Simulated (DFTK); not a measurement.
Runs of DFTK 0.8.2 on SiRu. It takes space group Pm-3m (No. 221, cubic). The conventional cell has a = 2.916 Å, b = 2.916 Å, c = 2.916 Å, α = 90.00°, β = 90.00°, γ = 90.00°. Around Ru (site symmetry m-3m) lie 8 Si at 2.53 Å. Si (site symmetry m-3m) has 8 Ru at 2.53 Å as nearest neighbours. The cell comes from a database or a generator and needn't be the stable form of this composition.

```csv
task,level,potentials or basis,cell,cutoff (eV),gap on the mesh (eV),pressure (GPa)
band structure,LDA,SG15 1.2 (PBE),as given,1225,none,-3.0
band structure,SCAN,SG15 1.2 (PBE),as given,1225,none,-4.6
single point,PBEsol,dojo.nc.sr.pbesol.v0_4_1.standard.upf (PBEsol),as given,1143,none,-1.3
band structure,PBEsol,SG15 1.2 (PBE),as given,1225,none,(a)
band structure,TPSS,SG15 1.2 (PBE),as given,1225,none,(b)
band structure,TASK,SG15 1.2 (PBE),as given,1225,none,1.8
single point,PBEsol,dojo.nc.sr.pbesol.v0_4_1.standard.upf (PBEsol),"atoms moved at random, drawn with an rms of 0.05 Å",1143,none,-0.5
band structure,r2SCAN,SG15 1.2 (PBE),as given,1225,none,0.1
```

Alike in all rows: no spin polarisation; k mesh 9 × 9 × 9; smearing fermi-dirac 0.05 eV.

Problem. Estimate the missing entries.

Solution. (a) 0.0; (b) 3.3.

Caveats: the potentials were made for another functional, which shifts forces and pressure (some runs); the program warned that the kinetic-energy density falls under its von Weizsäcker bound, which can give unphysical results (some runs).

A k mesh can miss the band edges, and the runs leave out spin-orbit coupling on Ru.

A gap of «none» marks a metal or a gap under the smearing width.

Runs at the PBE level aren't shown here.

Wall times with 2 atoms in the input: LDA band structure, 71 s; PBEsol band structure, 72 s; r2SCAN band structure, 2.5 min; TASK band structure, 2.8 min; SCAN band structure, 3 min; TPSS band structure, 7 min; PBEsol single point (2 runs), 1.8 to 30 min each. They ran on one thread of Intel Xeon 6975P-C (Granite Rapids) or Intel Xeon Platinum 8259CL (Skylake/Cascade Lake). Launch command: `julia --threads=1 run.jl`. Each time covers all that its run computed. The hosts were shared with other jobs, which can slow a run.
